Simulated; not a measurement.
Crystal: IrO2.

```
CELL_PARAMETERS angstrom
4.90337 0.00000 0.00000
0.00000 4.90337 0.00000
0.00000 0.00000 4.90337
ATOMIC_POSITIONS crystal
Ir 0.00000 0.00000 0.00000
Ir 0.00000 0.50000 0.50000
Ir 0.50000 0.00000 0.50000
Ir 0.50000 0.50000 0.00000
O 0.34987 0.34987 0.34987
O 0.65013 0.84987 0.15013
O 0.15013 0.65013 0.84987
O 0.84987 0.15013 0.65013
O 0.65013 0.65013 0.65013
O 0.34987 0.15013 0.84987
O 0.84987 0.34987 0.15013
O 0.15013 0.84987 0.34987
```

Measurements of this composition are mostly on another form, of space group No. 136.

- Program: an electronic-structure code
- Task: relaxation of cell and atoms
- Functional: PBEsol
- Dispersion: D3(BJ)
- Potentials or basis: built-in PAW
- Cutoff: 420 eV (not typed: the program's choice for these potentials)
- k mesh: 6 × 6 × 6
- Occupations: fermi-dirac, width 0.05 eV
- Spin: no spin polarisation

At the start: volume 9.82 Å³/atom.

**Question.** How do energy, volume and symmetry change on relaxing?

**Answer.** It ends after 6 steps and the volume is 9.47 Å³/atom (-3.6 %); space group Pa-3 (No. 205, to 0.05 Å).

The path:
```tsv
step	energy change (eV)	largest force (eV/Å)	volume (Å³)
1	0.0000	0.0841	117.89
2	-0.1847	0.0258	113.52
3	-0.1843	0.0028	113.71
4	-0.1643	0.0026	113.71
5	-0.1651	0.0002	113.60
6	-0.1645	0.0002	113.60
```

Final structure:
```yaml
crystal:
  lattice:
    - [4.84313, 0.00000, 0.00000]
    - [0.00000, 4.84313, 0.00000]
    - [0.00000, 0.00000, 4.84313]
  atoms:
    - { symbol: Ir, position: [0.00000, 0.00000, 0.00000] }
    - { symbol: Ir, position: [0.00000, 0.50000, 0.50000] }
    - { symbol: Ir, position: [0.50000, 0.00000, 0.50000] }
    - { symbol: Ir, position: [0.50000, 0.50000, 0.00000] }
    - { symbol: O, position: [0.34975, 0.34975, 0.34975] }
    - { symbol: O, position: [0.65025, 0.84975, 0.15025] }
    - { symbol: O, position: [0.15025, 0.65025, 0.84975] }
    - { symbol: O, position: [0.84975, 0.15025, 0.65025] }
    - { symbol: O, position: [0.65025, 0.65025, 0.65025] }
    - { symbol: O, position: [0.34975, 0.15025, 0.84975] }
    - { symbol: O, position: [0.84975, 0.34975, 0.15025] }
    - { symbol: O, position: [0.15025, 0.84975, 0.34975] }
```

Caveat: the plane-wave basis is chosen anew once the cell has moved, so the energies of steps on either side of that aren't comparable; the pressure holds a Pulay correction of +0.9 GPa for the finite cutoff; pairwise dispersion overbinds metals, which lowers pressure and volume; the PAW data sets come from PBE, with cores solved anew for the run's functional, which leaves a small shift of forces and pressure.

A run of the PBEsol+D3(BJ) cell relaxation behind this (12 atoms in its input) took 20 s of wall time on 4 threads of Intel Xeon Platinum 8375C (Ice Lake), with a peak memory of 0.65 GiB. The command was `dft run input.yaml --threads 4 --pin off --max-ram 11264MiB --backend cpu --events-out ev --progress --plain --runs-dir out`. The host was shared with other jobs. The program was a development build.
